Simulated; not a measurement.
# BaS (Fm-3m): settings compared

The runs below take BaS through band structure, with PBEsol, RPBE.

All numbers are computed with an electronic-structure code; they aren't measurements. Logs are shortened: lines on timing, memory, paths and dates and some standing lists are left out, and cuts for length are marked.

**Experimental background.**

A printed reference work, monograph, original work of 1988 reports, for a bulk crystal of BaS at 2 K: band gap 3.806 eV (indirect).

How close the calculation comes is told below.

### Step 1. The structure

It takes space group Fm-3m (No. 225, cubic). Conventional cell: a = 6.388 Å, b = 6.388 Å, c = 6.388 Å, α = 90.00°, β = 90.00°, γ = 90.00°. Ba (site symmetry m-3m) is surrounded by 6 S at 3.19 Å. S (site symmetry m-3m) has 6 Ba at 3.19 Å as nearest neighbours.

### Step 2. Band structure, PBEsol, spin-orbit coupling, no magnetisation

File input.yaml:

```yaml
crystal:
  lattice:
    - [0.0, 3.19375, 3.19375]
    - [3.19375, 0.0, 3.19375]
    - [3.19375, 3.19375, 0.0]
  atoms:
    - { symbol: Ba, position: [0.0, 0.0, 0.0] }
    - { symbol: S, position: [0.5, 0.5, 0.5] }
hamiltonian:
  xc: pbesol
  pseudopotentials: { kind: paw_fr }
magnetization:
  noncollinear: true
  spin_orbit: true
kpoints:
  mp_grid: { grid: [5, 5, 5] }
  band_path:
    path:
      - [[0.0, 0.0, 0.0], [0.5, 0.0, 0.5], [0.5, 0.25, 0.75], [0.375, 0.375, 0.75], [0.0, 0.0, 0.0], [0.5, 0.5, 0.5], [0.625, 0.25, 0.625], [0.5, 0.25, 0.75], [0.5, 0.5, 0.5], [0.375, 0.375, 0.75]]
      - [[0.625, 0.25, 0.625], [0.5, 0.0, 0.5]]
    npoints: 14
scf:
  occupations: { method: fermi_dirac, width: 0.05 }
  n_extra_bands: 6
output:
  forces: true
  stress: true
  eigenvalues: true
  fatbands: true
```

Potentials or basis: built-in PAW.

On the command line:

```bash
> dft run input.yaml --threads 2 --pin off --max-ram 5632MiB --backend cpu --events-out ev --progress --plain --runs-dir out
```

The program printed:

```text
Warning: RAYON_NUM_THREADS=2 ignored (pool sized by the plan → 2); use --threads N
scf.n_extra_bands = 6 over 16 filled bands (N_el = 16.0): the run solves 22 bands
Engine: dft, x86_64-unknown-linux-gnu
Pseudopotentials: kind: paw_fr
Pseudopotential: Ba, paw_fr, valence charge 10, recommended cutoff 420 eV (normal), Ba.paw#standard-fr
Pseudopotential: S, paw_fr, valence charge 6, recommended cutoff 420 eV (normal), S.paw#standard-fr
Functional definition: PBEsol
  exchange = pbesol_x
  correlation = pbesol_c
non-collinear run that drives no moment, with spin-orbit: no starting moment large enough to seed its density (crystal.atoms[].spin), no starting occupations that ask for one, no magnetisation constraint and no magnetic field, so the semilocal B_xc is pinned to zero
Crystal: 2 atoms, lattice volume = 65.153 Å³
Basis set: ecut = 420 eV, 1243 PW (Γ), exchange–correlation on 64×64×64 points (8 copies of the dense FFT grid, shifted against one another)
Bands: 22, of which v1, the nominal top of the filled ones, is band 16 counted from 1 (15 counted from 0)
Symmetry: 48 space group operations + 48 with time reversal
Magnetic group: BNS 225.117 (UNI 1619), of the structure as read, at distance tolerance 4.0e-5 Å
k-points: 10 of 125
Projection manifold: j_resolved (fully-relativistic pseudo-atomic orbitals)
Non-local potential: Ba, projectors of the file, l = 0: 3, l = 1: 4, l = 2: 4, l = 3: 4
Non-local potential: S, projectors of the file, l = 0: 2, l = 1: 4, l = 2: 4
PAW form: soft (Blöchl's): semilocal exchange-correlation on the pseudo side does not see the compensation charge
PAW frozen core: Ba, regenerated for the run's functional, and the local potential with it (the file was generated under x = pbe(κ = 0.804, μ = 0.2195149727645171), c = pbe(β = 0.06672455060314922))
PAW frozen core: S, regenerated for the run's functional, and the local potential with it (the file was generated under x = pbe(κ = 0.804, μ = 0.2195149727645171), c = pbe(β = 0.06672455060314922))
PAW one-centre angular grid: Ba, 194 points (default); XC on 64 Gauss nodes
PAW one-centre angular grid: S, 110 points (default); XC on 64 Gauss nodes
Initial density: superposition of atomic densities (chi_scale 0.1, normalization cell, long waves kept (reshape's long-wave potential 0.00 eV rms))
Initial wavefunctions: pseudopotential atomic-orbital guess
Functional: x = pbesol(κ = 0.804, μ = 0.12345679012345678), c = pbesol(β = 0.046)
SCF iter   1: F=—  HF=-6756.618719 eV  |F-HF|=—  |Δ(HF+E_count)|=         —  Δρ=2.30e-2  dr2=5.68e-1  dr2_m=0.00e0 (ungated)  ethr=3.10e-3  |M|=0.00e0 ∫|m|=0.00e0 μB  |m|>n=0.0e0 m-floor=0.0e0 τ_xc=0.0e0  β_m=0.30  ⟨swp⟩=9.9  Hψ=709  notcnv=0
preconditioner: auto → none  [insulator: Δε(μ)=1.746 eV  Ē_g=11.517 eV  σ=0.050 eV  W_gap=1.00  n_scr=14 (ndim 8)  ℏωp=17.2 eV  f_vac=0.000  D(μ)=0.00/eV (n_scr^D=0)  ε∞_Penn≈3.2]
SCF iter   2: F=—  HF=-6756.478770 eV  |F-HF|=—  |Δ(HF+E_count)|=   1.40e-1  Δρ=1.23e-2  dr2=1.52e-1  dr2_m=0.00e0 (ungated)  ethr=3.10e-3  |M|=0.00e0 ∫|m|=0.00e0 μB  |m|>n=0.0e0 m-floor=0.0e0 τ_xc=0.0e0  β_m=0.42  ⟨swp⟩=3.9  Hψ=250  notcnv=0  defer=18
SCF iter   3: F=—  HF=-6756.459667 eV  |F-HF|=—  |Δ(HF+E_count)|=   1.91e-2  Δρ=5.17e-3  dr2=2.01e-2  dr2_m=0.00e0 (ungated)  ethr=9.48e-4  |M|=0.00e0 ∫|m|=0.00e0 μB  |m|>n=0.0e0 m-floor=0.0e0 τ_xc=0.0e0  β_m=0.50  ⟨swp⟩=3.4  Hψ=186  notcnv=0  defer=18
SCF iter   4: F=—  HF=-6756.464326 eV  |F-HF|=—  |Δ(HF+E_count)|=   4.66e-3  Δρ=1.16e-3  dr2=9.40e-4  dr2_m=0.00e0 (ungated)  ethr=1.26e-4  |M|=0.00e0 ∫|m|=0.00e0 μB  |m|>n=0.0e0 m-floor=0.0e0 τ_xc=0.0e0  β_m=0.60  ⟨swp⟩=2.6  Hψ=178  notcnv=0  defer=18
SCF iter   5: F=—  HF=-6756.464790 eV  |F-HF|=—  |Δ(HF+E_count)|=   4.64e-4  Δρ=1.13e-4  dr2=4.13e-6  dr2_m=0.00e0 (ungated)  ethr=5.88e-6  |M|=0.00e0 ∫|m|=0.00e0 μB  |m|>n=0.0e0 m-floor=0.0e0 τ_xc=0.0e0  β_m=0.80  ⟨swp⟩=3.0  Hψ=189  notcnv=0  defer=18
SCF iter   6: F=—  HF=-6756.464794 eV  |F-HF|=—  |Δ(HF+E_count)|=   4.48e-6  Δρ=1.21e-5  dr2=1.17e-7  dr2_m=0.00e0 (ungated)  ethr=2.58e-8  |M|=0.00e0 ∫|m|=0.00e0 μB  |m|>n=0.0e0 m-floor=0.0e0 τ_xc=0.0e0  β_m=0.88  ⟨swp⟩=2.7  Hψ=180  notcnv=0  defer=18
SCF iter   7: F=-6756.464794 eV  HF=-6756.464794 eV  |F-HF|=2.37e-10  |Δ(HF+E_count)|=   8.10e-8  Δρ=1.24e-6  dr2=1.99e-9  dr2_m=0.00e0 (ungated)  ethr=6.25e-10  |M|=0.00e0 ∫|m|=0.00e0 μB  |m|>n=0.0e0 m-floor=0.0e0 τ_xc=0.0e0  ⟨swp⟩=10.5  Hψ=677  notcnv=0
SCF 1 converged in 7 iterations: F = -6756.464794 eV  dr2 = 1.99e-9
NSCF: frozen V_eff on 142 k-points
SCF converged after 7 iterations
Magnetization: |M| = 0.0000 μB,  M = (+0.0000, +0.0000, +0.0000) μB
Absolute magnetization: 0.0000 μB (∫|m|)
  site 0: m = (+0.0000, +0.0000, +0.0000) μB, |m| = 0.0000 μB  (R = 1.32 Å)
  site 1: m = (+0.0000, +0.0000, +0.0000) μB, |m| = 0.0000 μB  (R = 1.32 Å)
Free energy (F): -6756.464794 eV
Harris-Foulkes:  -6756.464794 eV  (|F-HF|=2.37e-10)
Internal energy: -6756.464794 eV  (E = F + TS)
E sigma→0 (E₀):  -6756.464794 eV
Fermi energy:    6.785223 eV
--- Per-component energies (eV) ---
  E_band       = -52.822302
  E_kinetic    = 275.861351
  E_local      = -402.853690  (includes V_loc(G=0)·N_el)
  E_nonlocal   = 86.606958
  E_hartree    = 126.886577
  E_xc         = -263.858430
  E_vxc        = -224.045414  (∫ρ·V_xc dr)
  E_paw        = -5729.084284  (= ΣΔE_a)
  E_vpaw       = -42.164220  (= ΣTr[D̂ρ^β])
  E_aug_tail   = -0.000000  (compensation charges beyond the density's cutoff)
  E_ewald      = -850.237565
  E_core_change = 0.214290  (= ΣΔE_core)
  E_smearing   = -0.000000  (= −TS)
  E_closure    = -0.000000  (closes the sum)
  Σ components = -6756.464794   (vs F -6756.464794, Δ=0.00e0)
--- Forces (eV/Å), atoms counted from 1 ---
  atom   1  Ba    -0.00000000    -0.00000000     0.00000000
  atom   2  S      0.00000000    -0.00000000     0.00000000
  max |Σ_I F_I| component: 7.17e-30 eV/Å
--- Stress (GPa, compression-positive) ---
       -1.153513      -0.000000      -0.000000
       -0.000000      -1.153513       0.000000
       -0.000000       0.000000      -1.153513
  P = ⅓ Tr σ = -1.1535 GPa (-11.535 kbar)
--- Band table (eV; the first three rows and the last of 10) ---
  k-point 0: bands = ["-20.2000", "-20.2000", "-6.7117", "-6.7117", "-4.6443", "-4.6443", "-4.6443", "-4.6443", "-4.6055", "-4.6055", "5.5812", "5.5812", "5.7225", "5.7225", "5.7225", "5.7225", "9.1756", "9.1756", "9.5362", "9.5362", "9.5362", "9.5362"]
  k-point 1: bands = ["-20.1841", "-20.1841", "-6.8405", "-6.8405", "-5.2728", "-5.2728", "-4.6591", "-4.6591", "-3.8318", "-3.8318", "4.8249", "4.8249", "5.2177", "5.2177", "5.2783", "5.2783", "9.5739", "9.5739", "10.0986", "10.0986", "10.1320", "10.1320"]
  k-point 2: bands = ["-20.1583", "-20.1583", "-7.0604", "-7.0604", "-5.5645", "-5.5645", "-4.6824", "-4.6824", "-3.2878", "-3.2878", "3.8974", "3.8974", "4.7035", "4.7035", "4.7399", "4.7399", "10.4140", "10.4140", "11.5155", "11.5155", "11.5549", "11.5549"]
  k-point 9: bands = ["-20.1435", "-20.1435", "-6.9933", "-6.9933", "-5.4272", "-5.4272", "-4.9324", "-4.9324", "-3.7714", "-3.7714", "4.5460", "4.5460", "4.9883", "4.9883", "5.2892", "5.2892", "9.3066", "9.3066", "10.7806", "10.7806", "11.8331", "11.8331"]
```

Wall time 8.8 s (2 threads of Intel Xeon 6975P-C (Granite Rapids), shared host); peak memory 0.53 GiB.

What came out:

```
Free energy             : -6756.4648 eV
Pressure                : -1.2 GPa
Band gap on the k mesh  : 2.15 eV, indirect (least direct gap 2.24 eV)
Band gap along the path : 2.03 eV, indirect (least direct gap 2.11 eV)
```

Levels at the corners of the path, in eV from the valence-band top:
| point | band 12 | band 13 | band 14 | band 15 | band 16 | band 17 | band 18 | band 19 | band 20 | band 21 |
| --- | --- | --- | --- | --- | --- | --- | --- | --- | --- | --- |
| Γ | -0.14 | 0.00 | 0.00 | 0.00 | 0.00 | 3.45 | 3.45 | 3.81 | 3.81 | 3.81 |
| X | -0.54 | -0.21 | -0.21 | -0.07 | -0.07 | 2.03 | 2.03 | 5.95 | 5.95 | 5.97 |
| W | -1.13 | -0.56 | -0.56 | -0.41 | -0.41 | 4.14 | 4.14 | 4.17 | 4.17 | 6.27 |
| K | -0.97 | -0.61 | -0.61 | -0.51 | -0.51 | 3.19 | 3.19 | 5.78 | 5.78 | 6.54 |
| Γ | -0.14 | 0.00 | 0.00 | 0.00 | 0.00 | 3.45 | 3.45 | 3.81 | 3.81 | 3.81 |
| L | -1.96 | -1.09 | -1.09 | -1.06 | -1.06 | 5.33 | 5.33 | 5.51 | 5.51 | 6.29 |
| U | -0.97 | -0.61 | -0.61 | -0.51 | -0.51 | 3.19 | 3.19 | 5.78 | 5.78 | 6.54 |
| W | -1.13 | -0.56 | -0.56 | -0.41 | -0.41 | 4.14 | 4.14 | 4.17 | 4.17 | 6.27 |
| L | -1.96 | -1.09 | -1.09 | -1.06 | -1.06 | 5.33 | 5.33 | 5.51 | 5.51 | 6.29 |
| K | -0.97 | -0.61 | -0.61 | -0.51 | -0.51 | 3.19 | 3.19 | 5.78 | 5.78 | 6.54 |
| U | -0.97 | -0.61 | -0.61 | -0.51 | -0.51 | 3.19 | 3.19 | 5.78 | 5.78 | 6.54 |
| X | -0.54 | -0.21 | -0.21 | -0.07 | -0.07 | 2.03 | 2.03 | 5.95 | 5.95 | 5.97 |

Caveat: the k mesh misses the band edges, so the gap on the mesh is wider than the one along the path; the PAW data sets come from PBE, with cores solved anew for the run's functional, which leaves a small shift of forces and pressure.

### Step 3. Band structure, RPBE

Changes to input.yaml since step 2:

```diff
@@ -9,9 +9,6 @@
 hamiltonian:
-  xc: pbesol
-  pseudopotentials: { kind: paw_fr }
-magnetization:
-  noncollinear: true
-  spin_orbit: true
+  xc: rpbe
+  pseudopotentials: { kind: paw }
 kpoints:
-  mp_grid: { grid: [5, 5, 5] }
+  mp_grid: { grid: [7, 7, 7] }
   band_path:
@@ -28,2 +25,2 @@
   eigenvalues: true
-  fatbands: true
+  fatbands: false
```

Potentials or basis: built-in PAW.

On the command line:

```bash
> dft run input.yaml --threads 2 --pin off --max-ram 5632MiB --backend cpu --events-out ev --progress --plain --runs-dir out
```

Wall time 1.2 s (2 threads of Intel Xeon 6975P-C (Granite Rapids), shared host); peak memory 0.37 GiB.

The run converged. Its results:

| Property | Result |
| --- | --- |
| Free energy | -6868.9416 eV |
| Pressure | 2.4 GPa |
| Band gap on the k mesh | 2.41 eV, indirect (least direct gap 2.52 eV) |
| Band gap along the path | 2.35 eV, indirect (least direct gap 2.46 eV) |

Levels at the corners of the path, in eV from the valence-band top:
```
point  band 5  band 6  band 7  band 8  band 9  band 10  band 11  band 12
    Γ  -10.27    0.00    0.00    0.00    3.92     4.07     4.07     4.07
    X  -10.19   -0.43   -0.10   -0.10    2.35     6.04     6.23     7.64
    W   -9.65   -1.04   -0.41   -0.41    4.42     4.42     6.42     6.98
    K   -9.69   -0.86   -0.55   -0.45    3.48     6.04     6.72     6.81
    Γ  -10.27    0.00    0.00    0.00    3.92     4.07     4.07     4.07
    L   -9.05   -1.80   -1.00   -1.00    5.73     5.75     6.48     6.48
    U   -9.69   -0.86   -0.55   -0.45    3.48     6.04     6.72     6.81
    W   -9.65   -1.04   -0.41   -0.41    4.42     4.42     6.42     6.98
    L   -9.05   -1.80   -1.00   -1.00    5.73     5.75     6.48     6.48
    K   -9.69   -0.86   -0.55   -0.45    3.48     6.04     6.72     6.81
    U   -9.69   -0.86   -0.55   -0.45    3.48     6.04     6.72     6.81
    X  -10.19   -0.43   -0.10   -0.10    2.35     6.04     6.23     7.64
```

Caveat: the k mesh misses the band edges, so the gap on the mesh is wider than the one along the path; spin-orbit coupling is left out, which moves the levels of the heavy elements; the PAW data sets come from PBE, with cores solved anew for the run's functional, which leaves a small shift of forces and pressure.

### Step 4. Comparison with measurements

Step 2. Measured gap of BaS: 3.806 eV (indirect; 2 K; a printed reference work, monograph, original work of 1988). This calculation gives 2.03 eV (-1.77 eV). The value is that of PBEsol, without temperature or zero-point motion. Semilocal functionals fall short of measured gaps as a rule.

Step 3. A measured gap of BaS is 3.806 eV (indirect; 2 K; a printed reference work, monograph, original work of 1988); the calculated 2.35 eV misses it by -1.45 eV. Spin-orbit coupling on Ba is left out. The value is that of RPBE, without temperature or zero-point motion. Semilocal functionals fall short of measured gaps as a rule.
